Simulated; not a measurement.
LaZn$_{5}$: relaxation

The command:

```bash
dft run input.yaml --threads 2 --pin off --max-ram 3584MiB --backend cpu --events-out ev --progress --plain --runs-dir out
```

Input:

```yaml
crystal:
  lattice:
    - [5.494856, 0.0, 0.0]
    - [-2.747428, 4.75869, 0.0]
    - [0.0, 0.0, 4.280346]
  atoms:
    - { symbol: La, position: [0.0, 0.0, 0.0] }
    - { symbol: Zn, position: [0.3333, 0.6667, 0.0] }
    - { symbol: Zn, position: [0.6666, 0.3333, 0.0] }
    - { symbol: Zn, position: [0.5, 0.0, 0.5] }
    - { symbol: Zn, position: [0.5, 0.5, 0.5] }
    - { symbol: Zn, position: [0.0, 0.5, 0.5] }
  symmetry: { tolerance: 0.0003 }
kpoints:
  mp_grid: { grid: [7, 7, 8], shift: [0, 0, 0] }
magnetization:
  spin_polarized: false
scf:
  occupations: { method: fermi_dirac }
  lower_state_search: "off"
hamiltonian:
  pseudopotentials: { kind: paw }
  xc: pbe
basis:
  ecutwfc: 420
  fft_grid_basis: typed
relax:
  max_steps: 40
  cell: { p_target: 0.0 }
  f_tol: 0.03
output:
  forces: true
  stress: true
  eigenvalues: true
  bader: true
  populations: true
  elf: true
  write_potential: true
  volumetric_format: npy
  dos:
    e_range: [-12, 8]
    de: 0.05
    projected: { site_lists: { La: [La], Zn: [Zn] } }
checkpoint:
  read: saved_state
```

Origin of the cell: a database entry, scaled a little.

The smearing width isn't typed, so it takes its default of 0.1 eV.

The saved state is a converged single point of the same cell.

Steps («new basis» is an SCF on plane waves selected anew at the same cell):

```csv
step,ΔF (meV/atom),max force component (eV/Å),P (GPa),volume (Å³),SCF iterations,step was
1,0.0,0.000,-0.74,111.92,7,accepted
2,-0.6,0.000,-0.01,110.70,6,accepted
3,-0.6,0.000,-0.01,110.70,4,accepted
4,-0.5,0.000,-0.01,110.70,7,new basis
```

Step 1, with forces in eV/Å:

```xyz
6
Lattice="5.495 0.000 0.000 -2.747 4.759 0.000 0.000 0.000 4.280" Properties=species:S:1:pos:R:3:forces:R:3 pbc="T T T" step=1
La    0.000    0.000    0.000    0.000    0.000    0.000
Zn    0.000    3.172    0.000    0.000    0.000    0.000
Zn    2.747    1.586    0.000    0.000    0.000    0.000
Zn    2.747    0.000    2.140    0.000    0.000    0.000
Zn    1.374    2.379    2.140    0.000    0.000    0.000
Zn   -1.374    2.379    2.140    0.000    0.000    0.000
```

Step 4, with forces in eV/Å:

```xyz
6
Lattice="5.469 0.000 0.000 -2.735 4.736 0.000 0.000 0.000 4.274" Properties=species:S:1:pos:R:3:forces:R:3 pbc="T T T" step=4
La    0.000    0.000    0.000    0.000    0.000    0.000
Zn    0.000    3.158    0.000    0.000    0.000    0.000
Zn    2.735    1.579    0.000    0.000    0.000    0.000
Zn    2.735    0.000    2.137    0.000    0.000    0.000
Zn    1.367    2.368    2.137    0.000    0.000    0.000
Zn   -1.367    2.368    2.137    0.000    0.000    0.000
```

```
Free energy lowered by                                                                 : 0.5 meV/atom
Volume change                                                                          : -1.09 %
Final pressure                                                                         : -0.01 GPa
Relaxation steps listed                                                                : 4
Formation energy (elements under the same functional, gases as molecules, uncorrected) : -0.311 eV/atom
```

Caveats: no moments, though an odd count or open d shells may carry them; no spin-orbit coupling, though heavy elements are present; the relaxation held the start's symmetry, so the end may be a saddle point.

It ran for 60 s on 2 threads of Arm Neoverse V1, with other jobs on the host, peak memory 0.52 GiB, from a saved density.
